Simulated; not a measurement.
Rough cost of magnetic runs on Gd2CCl (R-3m), 2 threads of Arm Neoverse V2, on a shared host.

```yaml
crystal:
  lattice:
    - [1.84853, 1.06725, 6.85772]
    - [-1.84853, 1.06725, 6.85772]
    - [0.00000, -2.13450, 6.85772]
  atoms:
    - { symbol: Gd, position: [0.77051, 0.77051, 0.77051] }
    - { symbol: Gd, position: [0.22949, 0.22949, 0.22949] }
    - { symbol: C, position: [0.50000, 0.50000, 0.50000] }
    - { symbol: Cl, position: [0.00000, 0.00000, 0.00000] }
```

```
                      run  functional, mesh  k points solved  bands  iterations  wall time (s)  peak memory (GiB)
     PAW: start Gd1↑ Gd2↓        PBE, 9×9×9               85     37          16             49               0.67
PAW: no spin polarisation        PBE, 9×9×9               85     36          14            6.6               0.48
   LAPW: parallel moments        PBE, 9×9×9               85     65          16            140                1.5
    PAW: parallel moments        PBE, 9×9×9               85     37          15             27               0.67
    LAPW: start Gd1↑ Gd2↓        PBE, 9×9×9               85     65          15            260                1.4
```

Roughly how much dearer is an iteration by LAPW than by PAW among the runs with the first row's mesh and spin treatment (collinear)?

About 5 times (medians of wall time over iterations; times from a shared host are rough).

Runs with the default search for lower states can spend part of their time in further cycles.

The program warned that a lower magnetic state may exist. Without U a semilocal functional puts the f levels too near the Fermi level, which can change moments and the order of magnetic states; site and cell moments are spin moments. Spin–orbit coupling is left out although heavy atoms are present. With open f shells a run can end in a state that isn't the lowest. The state reached may lie above the lowest one, so it isn't offered as the ground state.
